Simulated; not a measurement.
# BaF2 (Frankdicksonite) (Fm-3m): equation of state

How stiff is BaF2 (Frankdicksonite) in PBE, and what volume does it want? The cell is scaled to several volumes.

Everything below comes from runs of the program. Logs are shortened: lines on timing, memory, paths and dates and some standing lists are left out, and cuts for length are marked.

## 1. The crystal as given

It takes space group Fm-3m (No. 225, cubic). The conventional cell has a = 6.200 Å, b = 6.200 Å, c = 6.200 Å, α = 90.00°, β = 90.00°, γ = 90.00°. Ba (site symmetry m-3m) has 8 F at 2.68 Å as nearest neighbours. F (site symmetry -43m) is surrounded by 4 Ba at 2.68 Å.

## 2. Single point, PBE, 18.67 Å³/atom (volume scaled by 0.94)

input.yaml

```yaml
crystal:
  lattice:
    - [0.0, 3.0367659163, 3.0367659163]
    - [3.0367659163, 0.0, 3.0367659163]
    - [3.0367659163, 3.0367659163, 0.0]
  atoms:
    - { symbol: Ba, position: [0.0, 0.0, 0.0] }
    - { symbol: F, position: [0.75, 0.75, 0.75] }
    - { symbol: F, position: [0.25, 0.25, 0.25] }
hamiltonian:
  xc: pbe
  pseudopotentials: { kind: paw }
kpoints:
  mp_grid: { grid: [8, 8, 8] }
scf:
  occupations: { method: fermi_dirac, width: 0.05 }
output:
  forces: true
  stress: true
  eigenvalues: true
  write_density: true
  write_potential: true
  elf: true
  volumetric_format: npy
```

Potentials or basis: built-in PAW.

Run with:

```console
dft run input.yaml --threads 2 --pin off --max-ram 5120MiB --backend cpu --events-out ev --progress --plain --runs-dir out
```

What it wrote:

```text
Warning: RAYON_NUM_THREADS=2 ignored (pool sized by the plan → 2); use --threads N
Engine: dft, aarch64-unknown-linux-gnu
Pseudopotentials: kind: paw
Pseudopotential: Ba, paw, valence charge 10, recommended cutoff 420 eV (normal), Ba.paw
Pseudopotential: F, paw, valence charge 7, recommended cutoff 420 eV (normal), F.paw
Functional definition: PBE
  parameter kappa = 0.804
  parameter beta = 0.06672455060314922
  exchange = pbe_x(kappa = kappa, mu = beta*pi^2/3)
  correlation = pbe_c(beta = beta)
Crystal: 3 atoms, lattice volume = 56.010 Å³
Basis set: ecut = 420 eV, 1067 PW (Γ), exchange–correlation on 60×60×60 points (8 copies of the dense FFT grid, shifted against one another)
Bands: 16, of which v1, the nominal top of the filled ones, is band 12 counted from 1 (11 counted from 0)
Symmetry: 48 space group operations
Space group: Fm-3m (ITA 225), of the structure as read, at distance tolerance 3.8e-5 Å
k-points: 29 of 512
Non-local potential: Ba, projectors of the file, l = 0: 3, l = 1: 2, l = 2: 2, l = 3: 2
Non-local potential: F, projectors of the file, l = 0: 2, l = 1: 2, l = 2: 1
PAW form: soft (Blöchl's): semilocal exchange-correlation on the pseudo side does not see the compensation charge
PAW one-centre angular grid: Ba, 194 points (default); XC on 64 Gauss nodes
PAW one-centre angular grid: F, 110 points (default); XC on 64 Gauss nodes
Initial density: superposition of atomic densities (neutral atoms: chi_scale 0, normalization atom), corrected by the library's trained network
Initial wavefunctions: pseudopotential atomic-orbital guess
Functional: x = pbe(κ = 0.804, μ = 0.2195149727645171), c = pbe(β = 0.06672455060314922)
SCF iter   1: F=—  HF=-7572.330221 eV  |F-HF|=—  |Δ(HF+E_count)|=         —  Δρ=5.09e-4  dr2=6.74e-5  ethr=1.77e-3  ⟨swp⟩=7.2  Hψ=3179  notcnv=0
preconditioner: auto → none  [insulator: Δε(μ)=7.096 eV  Ē_g=17.026 eV  σ=0.050 eV  W_gap=1.00  n_scr=14 (ndim 8)  ℏωp=24.3 eV  f_vac=0.127  D(μ)=0.00/eV (n_scr^D=0)  ε∞_Penn≈3.0]
SCF iter   2: F=—  HF=-7572.330784 eV  |F-HF|=—  |Δ(HF+E_count)|=   5.64e-4  Δρ=6.68e-4  dr2=1.86e-4  ethr=2.81e-7  ⟨swp⟩=2.0  Hψ=1049  notcnv=0
SCF iter   3: F=—  HF=-7572.330779 eV  |F-HF|=—  |Δ(HF+E_count)|=   4.81e-6  Δρ=2.04e-4  dr2=1.56e-5  ethr=2.81e-7  ⟨swp⟩=2.0  Hψ=773  notcnv=0
SCF iter   4: F=—  HF=-7572.330847 eV  |F-HF|=—  |Δ(HF+E_count)|=   6.81e-5  Δρ=1.78e-4  dr2=1.47e-5  ethr=6.51e-8  ⟨swp⟩=2.0  Hψ=809  notcnv=0
SCF iter   5: F=—  HF=-7572.330845 eV  |F-HF|=—  |Δ(HF+E_count)|=   2.55e-6  Δρ=9.45e-5  dr2=3.89e-6  ethr=6.11e-8  ⟨swp⟩=2.0  Hψ=638  notcnv=0
SCF iter   6: F=—  HF=-7572.330844 eV  |F-HF|=—  |Δ(HF+E_count)|=   9.03e-7  Δρ=3.80e-5  dr2=6.75e-7  ethr=1.62e-8  ⟨swp⟩=2.4  Hψ=607  notcnv=0
SCF iter   7: F=-7572.330844 eV  HF=-7572.330844 eV  |F-HF|=4.46e-8  |Δ(HF+E_count)|=   1.82e-7  Δρ=1.02e-5  dr2=4.95e-8  ethr=4.17e-10  ⟨swp⟩=6.7  Hψ=3119  notcnv=0
SCF 1 converged in 7 iterations: F = -7572.330844 eV  dr2 = 4.95e-8
SCF converged after 7 iterations
Free energy (F): -7572.330844 eV
Harris-Foulkes:  -7572.330844 eV  (|F-HF|=4.46e-8)
Internal energy: -7572.330844 eV  (E = F + TS)
E sigma→0 (E₀):  -7572.330844 eV
Fermi energy:    7.399629 eV
--- Per-component energies (eV) ---
  E_band       = -86.934817
  E_kinetic    = 586.045298
  E_local      = -1506.519663  (includes V_loc(G=0)·N_el)
  E_nonlocal   = 203.861203
  E_hartree    = 570.875196
  E_xc         = -330.779034
  E_vxc        = -344.144021  (∫ρ·V_xc dr)
  E_paw        = -5626.890419  (= ΣΔE_a)
  E_vpaw       = -167.923094  (= ΣTr[D̂ρ^β])
  E_aug_tail   = 0.004114  (compensation charges beyond the density's cutoff)
  E_ewald      = -1468.927538
  E_smearing   = -0.000000  (= −TS)
  E_closure    = 0.000000  (closes the sum)
  Σ components = -7572.330844   (vs F -7572.330844, Δ=0.00e0)
--- Forces (eV/Å), atoms counted from 1 ---
  atom   1  Ba    -0.00000000    -0.00000000    -0.00000000
  atom   2  F      0.00000000    -0.00000000     0.00000000
  atom   3  F      0.00000000    -0.00000000     0.00000000
  max |Σ_I F_I| component: 2.54e-17 eV/Å
--- Stress (GPa, compression-positive) ---
        5.550182      -0.000000      -0.000000
       -0.000000       5.550182       0.000000
        0.000000      -0.000000       5.550182
  P = ⅓ Tr σ = 5.5502 GPa (55.502 kbar)
--- Band table (eV; the first three rows and the last of 29) ---
  k-point 0: bands = ["-19.1173", "-15.3146", "-15.1329", "-3.8392", "-3.8392", "-3.8392", "2.0485", "2.0485", "2.0485", "3.5908", "3.5908", "3.5908", "10.8348", "13.2264", "13.2264", "15.6921"]
  k-point 1: bands = ["-19.0752", "-15.3317", "-15.1870", "-3.8768", "-3.8715", "-3.8715", "2.1226", "2.1226", "2.2377", "3.4785", "3.5733", "3.5733", "11.2030", "13.2098", "13.2098", "15.4681"]
  k-point 2: bands = ["-18.9678", "-15.4006", "-15.2963", "-3.9563", "-3.9468", "-3.9468", "2.2898", "2.2898", "2.6905", "3.2533", "3.5448", "3.5448", "12.0267", "13.1970", "13.1970", "14.9542"]
  k-point 28: bands = ["-18.6807", "-15.5746", "-15.5746", "-4.3726", "-3.9849", "-3.9849", "2.3866", "3.1458", "3.3405", "3.3568", "3.3568", "3.4325", "11.4154", "13.8705", "14.0585", "14.0585"]
```

Wall time 1 s (2 threads of Arm Neoverse V2, shared host); peak memory 0.32 GiB.

Results:

```
Free energy            : -7572.3308 eV
Pressure               : 5.6 GPa
Band gap on the k mesh : 7.10 eV, indirect (least direct gap 7.24 eV)
```

Caveat: the pressure holds a Pulay correction of +0.4 GPa for the finite cutoff; spin-orbit coupling is left out, which moves the levels of the heavy elements.

## 3. Single point, PBE, 19.07 Å³/atom (volume scaled by 0.96)

input.yaml, as its differences from that of step 2:

```diff
@@ -2,5 +2,5 @@
   lattice:
-    - [0.0, 3.0367659163, 3.0367659163]
-    - [3.0367659163, 0.0, 3.0367659163]
-    - [3.0367659163, 3.0367659163, 0.0]
+    - [0.0, 3.0581522964, 3.0581522964]
+    - [3.0581522964, 0.0, 3.0581522964]
+    - [3.0581522964, 3.0581522964, 0.0]
   atoms:
```

Potentials or basis: built-in PAW.

Run with:

```console
dft run input.yaml --threads 2 --pin off --max-ram 5120MiB --backend cpu --events-out ev --progress --plain --runs-dir out
```

It took 1 s on 2 threads of Arm Neoverse V2, shared host; peak memory 0.32 GiB.

The run converged. Its results:

```
Free energy            : -7572.3661 eV
Pressure               : 4.0 GPa
Band gap on the k mesh : 7.01 eV, indirect (least direct gap 7.14 eV)
```

Caveat: the pressure holds a Pulay correction of +0.4 GPa for the finite cutoff; spin-orbit coupling is left out, which moves the levels of the heavy elements.

## 4. Single point, PBE, 19.46 Å³/atom (volume scaled by 0.98)

input.yaml

```yaml
crystal:
  lattice:
    - [0.0, 3.0792436684, 3.0792436684]
    - [3.0792436684, 0.0, 3.0792436684]
    - [3.0792436684, 3.0792436684, 0.0]
  atoms:
    - { symbol: Ba, position: [0.0, 0.0, 0.0] }
    - { symbol: F, position: [0.75, 0.75, 0.75] }
    - { symbol: F, position: [0.25, 0.25, 0.25] }
hamiltonian:
  xc: pbe
  pseudopotentials: { kind: paw }
kpoints:
  mp_grid: { grid: [8, 8, 8] }
scf:
  occupations: { method: fermi_dirac, width: 0.05 }
output:
  forces: true
  stress: true
  eigenvalues: true
```

Potentials or basis: built-in PAW.

Run with:

```console
dft run input.yaml --threads 2 --pin off --max-ram 5120MiB --backend cpu --events-out ev --progress --plain --runs-dir out
```

What it wrote:

```text
Warning: RAYON_NUM_THREADS=2 ignored (pool sized by the plan → 2); use --threads N
[... 9 set-up lines as earlier in the session ...]
Crystal: 3 atoms, lattice volume = 58.393 Å³
Basis set: ecut = 420 eV, 1139 PW (Γ), exchange–correlation on 60×60×60 points (8 copies of the dense FFT grid, shifted against one another)
Bands: 16, of which v1, the nominal top of the filled ones, is band 12 counted from 1 (11 counted from 0)
[... 1 set-up line as earlier in the session ...]
Space group: Fm-3m (ITA 225), of the structure as read, at distance tolerance 3.9e-5 Å
[... 32 lines left out ...]
  E_vxc        = -343.524632  (∫ρ·V_xc dr)
  E_paw        = -5626.690618  (= ΣΔE_a)
  E_vpaw       = -167.701499  (= ΣTr[D̂ρ^β])
  E_aug_tail   = 0.004116  (compensation charges beyond the density's cutoff)
  E_ewald      = -1448.663880
  E_smearing   = -0.000000  (= −TS)
  E_closure    = 0.000000  (closes the sum)
  Σ components = -7572.390129   (vs F -7572.390129, Δ=0.00e0)
--- Forces (eV/Å), atoms counted from 1 ---
  atom   1  Ba    -0.00000000     0.00000000    -0.00000000
  atom   2  F      0.00000000    -0.00000000    -0.00000000
  atom   3  F      0.00000000     0.00000000     0.00000000
  max |Σ_I F_I| component: 6.94e-18 eV/Å
--- Stress (GPa, compression-positive) ---
        2.539178       0.000000       0.000000
       -0.000000       2.539178      -0.000000
        0.000000      -0.000000       2.539178
  P = ⅓ Tr σ = 2.5392 GPa (25.392 kbar)
--- Band table (eV; the first three rows and the last of 29) ---
  k-point 0: bands = ["-19.6083", "-15.6468", "-15.5479", "-4.4117", "-4.4117", "-4.4117", "1.7803", "1.7803", "1.7803", "3.2099", "3.2099", "3.2099", "10.2393", "12.6655", "12.6655", "14.9415"]
  k-point 1: bands = ["-19.5747", "-15.6622", "-15.5906", "-4.4434", "-4.4387", "-4.4387", "1.8477", "1.8477", "1.9488", "3.1033", "3.1913", "3.1913", "10.5960", "12.6479", "12.6479", "14.7290"]
  k-point 2: bands = ["-19.4899", "-15.7319", "-15.6649", "-4.5116", "-4.5018", "-4.5018", "2.0032", "2.0032", "2.3573", "2.8860", "3.1559", "3.1559", "11.4055", "12.6308", "12.6308", "14.2521"]
  k-point 28: bands = ["-19.2711", "-15.8769", "-15.8769", "-4.8611", "-4.5381", "-4.5381", "2.0674", "2.7243", "2.9635", "2.9635", "2.9921", "3.0807", "10.9348", "13.2634", "13.3911", "13.3911"]
```

It took 0.82 s on 2 threads of Arm Neoverse V2, shared host; peak memory 0.32 GiB.

What came out:

- Free energy: -7572.3901 eV
- Pressure: 2.5 GPa
- Band gap on the k mesh: 6.92 eV, indirect (least direct gap 7.03 eV)

Caveat: the pressure holds a Pulay correction of +0.4 GPa for the finite cutoff; spin-orbit coupling is left out, which moves the levels of the heavy elements.

## 5. Single point, PBE, 19.86 Å³/atom

input.yaml, as its differences from that of step 4:

```diff
@@ -2,5 +2,5 @@
   lattice:
-    - [0.0, 3.0792436684, 3.0792436684]
-    - [3.0792436684, 0.0, 3.0792436684]
-    - [3.0792436684, 3.0792436684, 0.0]
+    - [0.0, 3.10005, 3.10005]
+    - [3.10005, 0.0, 3.10005]
+    - [3.10005, 3.10005, 0.0]
   atoms:
```

Run with:

```console
dft run input.yaml --threads 2 --pin off --max-ram 5120MiB --backend cpu --events-out ev --progress --plain --runs-dir out
```

Wall time 0.83 s (2 threads of Arm Neoverse V2, shared host); peak memory 0.32 GiB.

Results (log left out):

```
Free energy            : -7572.4043 eV
Pressure               : 1.3 GPa
Band gap on the k mesh : 6.83 eV, indirect (least direct gap 6.93 eV)
```

Caveat: the pressure holds a Pulay correction of +0.4 GPa for the finite cutoff; spin-orbit coupling is left out, which moves the levels of the heavy elements.

## 6. Single point, PBE, 20.26 Å³/atom (volume scaled by 1.02)

input.yaml, as its differences from that of step 5:

```diff
@@ -2,5 +2,5 @@
   lattice:
-    - [0.0, 3.10005, 3.10005]
-    - [3.10005, 0.0, 3.10005]
-    - [3.10005, 3.10005, 0.0]
+    - [0.0, 3.1205807308, 3.1205807308]
+    - [3.1205807308, 0.0, 3.1205807308]
+    - [3.1205807308, 3.1205807308, 0.0]
   atoms:
```

Potentials or basis: built-in PAW.

Run with:

```console
dft run input.yaml --threads 2 --pin off --max-ram 5120MiB --backend cpu --events-out ev --progress --plain --runs-dir out
```

Wall time 0.93 s (2 threads of Arm Neoverse V2, shared host); peak memory 0.32 GiB.

The run converged. Its results:

- Free energy: -7572.4094 eV
- Pressure: 0.1 GPa
- Band gap on the k mesh: 6.74 eV, indirect (least direct gap 6.83 eV)

Caveat: the pressure holds a Pulay correction of +0.4 GPa for the finite cutoff; spin-orbit coupling is left out, which moves the levels of the heavy elements.

## 7. Single point, PBE, 20.66 Å³/atom (volume scaled by 1.04)

input.yaml, as its differences from that of step 6:

```diff
@@ -2,5 +2,5 @@
   lattice:
-    - [0.0, 3.1205807308, 3.1205807308]
-    - [3.1205807308, 0.0, 3.1205807308]
-    - [3.1205807308, 3.1205807308, 0.0]
+    - [0.0, 3.1408448098, 3.1408448098]
+    - [3.1408448098, 0.0, 3.1408448098]
+    - [3.1408448098, 3.1408448098, 0.0]
   atoms:
@@ -20 +20,5 @@
   eigenvalues: true
+  write_density: true
+  write_potential: true
+  elf: true
+  volumetric_format: npy
```

Run with:

```console
dft run input.yaml --threads 2 --pin off --max-ram 5120MiB --backend cpu --events-out ev --progress --plain --runs-dir out
```

Wall time 1.2 s (2 threads of Arm Neoverse V2, shared host); peak memory 0.32 GiB.

Results (log left out):

```yaml
Free_energy: -7572.4066 eV
Pressure: -0.9 GPa
Band_gap_on_the_k_mesh: 6.66 eV, indirect (least direct gap 6.73 eV)
```

Caveat: the pressure holds a Pulay correction of +0.4 GPa for the finite cutoff; spin-orbit coupling is left out, which moves the levels of the heavy elements.

## 8. Single point, PBE, 21.05 Å³/atom (volume scaled by 1.06)

input.yaml

```yaml
crystal:
  lattice:
    - [0.0, 3.1608507301, 3.1608507301]
    - [3.1608507301, 0.0, 3.1608507301]
    - [3.1608507301, 3.1608507301, 0.0]
  atoms:
    - { symbol: Ba, position: [0.0, 0.0, 0.0] }
    - { symbol: F, position: [0.75, 0.75, 0.75] }
    - { symbol: F, position: [0.25, 0.25, 0.25] }
hamiltonian:
  xc: pbe
  pseudopotentials: { kind: paw }
kpoints:
  mp_grid: { grid: [8, 8, 8] }
scf:
  occupations: { method: fermi_dirac, width: 0.05 }
output:
  forces: true
  stress: true
  eigenvalues: true
```

Run with:

```console
dft run input.yaml --threads 2 --pin off --max-ram 5120MiB --backend cpu --events-out ev --progress --plain --runs-dir out
```

It took 0.97 s on 2 threads of Arm Neoverse V2, shared host; peak memory 0.32 GiB.

It converged, with:

```
Free energy            : -7572.3969 eV
Pressure               : -1.8 GPa
Band gap on the k mesh : 6.57 eV, indirect (least direct gap 6.64 eV)
```

Caveat: the pressure holds a Pulay correction of +0.4 GPa for the finite cutoff; spin-orbit coupling is left out, which moves the levels of the heavy elements.

## 9. Equation of state, PBE

Potentials or basis: built-in PAW.

No new run: the results of the series are fitted here.

Results:

```
Equilibrium volume                      : 20.31 Å³/atom
Bulk modulus                            : 53 GPa
Pressure derivative of the bulk modulus : 5.0
```

Energy against volume, from the lowest point:
```tsv
volume (Å³/atom)	energy (meV/atom)
18.670	26.17
19.067	14.42
19.464	6.41
19.862	1.67
20.259	0.00
20.656	0.91
21.053	4.15
```
